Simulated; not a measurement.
**InP: moving P off its site**

InP, F-43m, a = 5.960 Å. The program: PBE, PAW, 420 eV, Γ-centred 10×10×10 mesh on 2 atoms, Gaussian smearing 0.05 eV; no spin polarisation.

```
CELL_PARAMETERS angstrom
0.00000 2.98003 2.98003
2.98003 0.00000 2.98003
2.98003 2.98003 0.00000
ATOMIC_POSITIONS crystal
In 0.00000 0.00000 0.00000
P 0.75000 0.75000 0.75000
```

Atom 2 (P) moves by x along the unit vector (0.707, 0.707, 0.000), with its periodic images; all else is held. y is the free energy of the cell over the start, F the force along the path summed over the moved atoms. Symmetry makes y even in x.

| x (Å) | y (meV) | F (eV/Å) |
| --- | --- | --- |
| -0.200 | ? | ? |
| -0.100 | 36.3 | 0.73 |
| 0.000 | 0.0 | 0.00 |
| 0.025 | 2.3 | -0.18 |
| 0.050 | 9.1 | -0.36 |
| 0.075 | 20.4 | -0.54 |
| 0.125 | 56.8 | -0.91 |
| 0.150 | 82.0 | -1.10 |
| 0.175 | 111.9 | -1.29 |

Task: Fit y = c2 x² + c4 x⁴ to the energies of the other rows, give the force constant, and predict energy and force of the missing row.

Result: Least squares on the rows shown. y = 3619 x² + 1144 x⁴. The force constant is 2 c2 = 7.24 eV/Å² (for all images moving together, not for a lone atom). With two atoms in a cubic cell this is the optical mode at Γ without the LO field: ω = 521.5 √(2 c2/μ) = 284 cm⁻¹ for μ = 24.39 u. The force −dy/dx at the missing row is 1.48 eV/Å (computed 1.48). At x = -0.200 the fit asked for gives 146.6 meV. The run gave 146.6 meV, the same to the digits shown.

Run times: 9 of the runs behind this (PBE single point; inputs of 2 atoms) took 2.6 to 11 s of wall time each (median 8.2 s), on 1 to 2 threads of Arm Neoverse V1 or Intel Xeon 6975P-C (Granite Rapids). Launch command of the longest: `dft run input.yaml --threads 1 --pin off --max-ram 2560MiB --backend cpu --events-out ev --progress --plain --runs-dir out`. The hosts were shared, and the program was a development build.
